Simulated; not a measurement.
## InBiO3 (Pna2_1) by several functionals

All numbers come from an electronic-structure code. Non-magnetic throughout; all numbers are computed.

Structure: InBiO3 (Pna2_1) from a database structure, at its r2SCAN minimum. It is orthorhombic, Pna2_1 (No. 33); a = 5.965 Å, b = 5.624 Å, c = 8.437 Å in the conventional setting, 14.15 Å³ an atom. In has 6 O at 2.14–2.29 Å; Bi has 5 O at 2.19–2.53 Å; O has 2 In at 2.17–2.19 Å and 2 Bi at 2.29–2.53 Å; O has 2 In at 2.14–2.29 Å and 2 Bi at 2.28–2.44 Å; O has 2 In at 2.15–2.21 Å and 1 Bi at 2.19 Å.

```yaml
crystal:
  lattice:
    - [5.96499, 0.00000, 0.00000]
    - [0.00000, 5.62357, 0.00000]
    - [0.00000, 0.00000, 8.43743]
  atoms:
    - { symbol: In, position: [0.50222, 0.99764, 0.48337] }
    - { symbol: In, position: [0.49778, 0.00236, 0.98337] }
    - { symbol: In, position: [0.99778, 0.49764, 0.98337] }
    - { symbol: In, position: [0.00222, 0.50236, 0.48337] }
    - { symbol: Bi, position: [0.93808, 0.99507, 0.20418] }
    - { symbol: Bi, position: [0.43808, 0.50493, 0.20418] }
    - { symbol: Bi, position: [0.56192, 0.49507, 0.70418] }
    - { symbol: Bi, position: [0.06192, 0.00493, 0.70418] }
    - { symbol: O, position: [0.79534, 0.80295, 0.56158] }
    - { symbol: O, position: [0.45432, 0.11097, 0.74229] }
    - { symbol: O, position: [0.54568, 0.88903, 0.24229] }
    - { symbol: O, position: [0.16711, 0.16308, 0.47888] }
    - { symbol: O, position: [0.33289, 0.66308, 0.97888] }
    - { symbol: O, position: [0.66711, 0.33692, 0.47888] }
    - { symbol: O, position: [0.83289, 0.83692, 0.97888] }
    - { symbol: O, position: [0.04568, 0.61097, 0.24229] }
    - { symbol: O, position: [0.20466, 0.19705, 0.06158] }
    - { symbol: O, position: [0.29534, 0.69705, 0.56158] }
    - { symbol: O, position: [0.95432, 0.38903, 0.74229] }
    - { symbol: O, position: [0.70466, 0.30295, 0.06158] }
```

Relaxed lattice by functional, symmetry kept:
```json
{"functional": "PBE", "k mesh": "4×4×4", "a (Å)": "6.017", "b (Å)": "5.715", "c (Å)": "8.536", "volume (Å³/atom)": "14.68"}
{"functional": "r2SCAN", "k mesh": "4×4×4", "a (Å)": "5.965", "b (Å)": "5.624", "c (Å)": "8.437", "volume (Å³/atom)": "14.15"}
```

Band edges at fixed r2SCAN geometry:

| level | k mesh | gap (eV) | kind | edges | least direct gap (eV) |
| --- | --- | --- | --- | --- | --- |
| PBE | 4×4×4 | 3.02 | indirect | T → Γ–X (0.50) | 3.15 |
| PBE+SOC | 4×4×4 | 2.68 | indirect | T → Γ–X (0.50) | 2.78 |
| r2SCAN | 4×4×4 | 3.50 | indirect | T → S–R (0.50) | 3.64 |
| HSE06 | 4×4×2 | 4.22 | indirect | T → R | 4.37 |
| PBE0 | 4×4×2 | 4.93 | indirect | T → R | 5.09 |

PBE: smearing of 0.02 eV; the others have fixed occupations.
Wave cutoffs: 420 eV, 500 eV (r2SCAN).
Points off the special ones are mesh points or PBE's searched band edges, reused at the other levels.

HSE06 gives an indirect gap of 4.22 eV, from T to R; the least direct gap is 4.37 eV at T. Spin-orbit coupling changes the PBE gap by -0.341 eV, to 2.68 eV.

r2SCAN covers 40 % of the step from PBE to HSE06. For gaps to 0.1 eV, spin-orbit coupling (up to 0.373 eV on PBE's least or direct gap) has to be included. All these functionals give a gap of the same kind, indirect.

r2SCAN (ground state on 4×4×4): ε∞: 5.49, 5.63 and 5.20 along x, y and z. Born charges, averaged over directions: In +3.47, Bi +4.45, O -2.68 to -2.57 e. The program notes that the ground state's band table doesn't vouch for all the bands that the response reads.

Only the levels marked +SOC include spin-orbit coupling.

The meshes of the hybrids are coarse, so their gaps aren't converged to the digits shown.

Time and hardware: 8 timed runs behind this (inputs of 20 atoms) took 11 s to 3.2 min of wall time each (median 42 s), on one NVIDIA H100 GPU, with 2 threads of AMD EPYC 7R13 (Zen 3). Of these: r2SCAN single point, 11 s; PBE band structure, 22 s; PBE relaxation, 35 s; r2SCAN relaxation, 49 s; PBE0 single point, 3.1 min; HSE06 single point, 3.2 min. This isn't a like-for-like benchmark. The hosts were shared, and the program was a development build.
